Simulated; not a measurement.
This session for the levels without and with spin-orbit coupling of GaN, space group P6_3mc with the Python package of the program (0.2.0) holds a mistake.

Notebook, run cell by cell (the value of a cell's last expression is shown):

**Cell 1**
```python
import dft as az
from ase import Atoms

atoms = Atoms(
    ["Ga", "Ga", "N", "N"],
    scaled_positions=[
        [1 / 3, 2 / 3, 0.0],
        [2 / 3, 1 / 3, 0.5],
        [1 / 3, 2 / 3, 0.375],
        [2 / 3, 1 / 3, 0.875],
    ],
    cell=[
        [3.18, 0.0, 0.0],
        [-1.59, 2.75396, 0.0],
        [0.0, 0.0, 5.166],
    ],
    pbc=True,
)
cell = az.Crystal.from_ase(atoms)
```

**Cell 2**
```python
cell.resolved().sites[-1]
```
Output:
```text
Site(symbol='N', position=(0.6666666666666666, 0.3333333333333333, 0.8750000000000001), moment=None, axis=None, held=None, saved=None)
```

**Cell 3**
```python
setup = (
    cell.calculation()
    .functional(az.Functional.PBESOL, dispersion="d3bjatm")
    .occupations("fermi_dirac", width=1.0)
    .basis(470)
    .kpoints(12, 12, 4, center="gamma")
    .scf(max_iterations=60)
    .band_table()
)
for label, variant in (("scalar-relativistic", setup), ("spin-orbit", setup.spin(soc=True))):
    data = variant.run().report
    zero = data["band_edges_ev"][0] if data.get("band_edges_ev") else data["fermi_energy_ev"]
    near = [round(e - zero, 3) for e in data["eigenvalues_ev"][0] if abs(e - zero) < 2]
    print(label)
    print("  band edges (eV):", [round(e, 3) for e in data.get("band_edges_ev") or []] or "none reported")
    print("  levels at k =", data["kpoints_frac"][0], "within 2 eV of the zero:", near)
```
Output:
```text
scalar-relativistic
  band edges (eV): none reported
  levels at k = [0.0, 0.0, 0.0] within 2 eV of the zero: [-0.08]
spin-orbit
  band edges (eV): none reported
  levels at k = [0.0, 0.0, 0.0] within 2 eV of the zero: [-0.08, -0.08]
```

No error stopped it. What is wrong with the input all the same?

The fault: the smearing width is far too large. The correction:

```diff
--- before
+++ after
@@
     .functional(az.Functional.PBESOL, dispersion="d3bjatm")
-    .occupations("fermi_dirac", width=1.0)
+    .occupations("fixed")
     .basis(470)
```

Notebook, run cell by cell (the value of a cell's last expression is shown):

(earlier cells as before)

In [3]:
```python
setup = (
    cell.calculation()
    .functional(az.Functional.PBESOL, dispersion="d3bjatm")
    .occupations("fixed")
    .basis(470)
    .kpoints(12, 12, 4, center="gamma")
    .scf(max_iterations=60)
    .band_table()
)
for label, variant in (("scalar-relativistic", setup), ("spin-orbit", setup.spin(soc=True))):
    data = variant.run().report
    zero = data["band_edges_ev"][0] if data.get("band_edges_ev") else data["fermi_energy_ev"]
    near = [round(e - zero, 3) for e in data["eigenvalues_ev"][0] if abs(e - zero) < 2]
    print(label)
    print("  band edges (eV):", [round(e, 3) for e in data.get("band_edges_ev") or []] or "none reported")
    print("  levels at k =", data["kpoints_frac"][0], "within 2 eV of the zero:", near)
```
```text
scalar-relativistic
  band edges (eV): [9.71, 11.62]
  levels at k = [0.0, 0.0, 0.0] within 2 eV of the zero: [-1.074, -1.074, -0.062, -0.0, 0.0, 1.91]
spin-orbit
  band edges (eV): [9.713, 11.62]
  levels at k = [0.0, 0.0, 0.0] within 2 eV of the zero: [-1.09, -1.09, -1.064, -1.064, -0.066, -0.066, -0.005, -0.005, -0.0, 0.0, 1.907, 1.907]
```

Of the deposited cell: the entry's cell lengths or inner coordinates differ somewhat from later room-temperature determinations. The starting cell is as deposited in a crystallographic database; the results hold for this polymorph, which needn't be the stable one. Levels are Kohn-Sham eigenvalues on this mesh. With spin-orbit coupling each level holds one electron and, with inversion or at time-reversal points, comes in pairs; a window in energy can cut a split set. Finished in 11 s on 1 thread of AMD EPYC 9B45 (Zen 5), with other jobs on the host, peak memory 0.67 GiB.
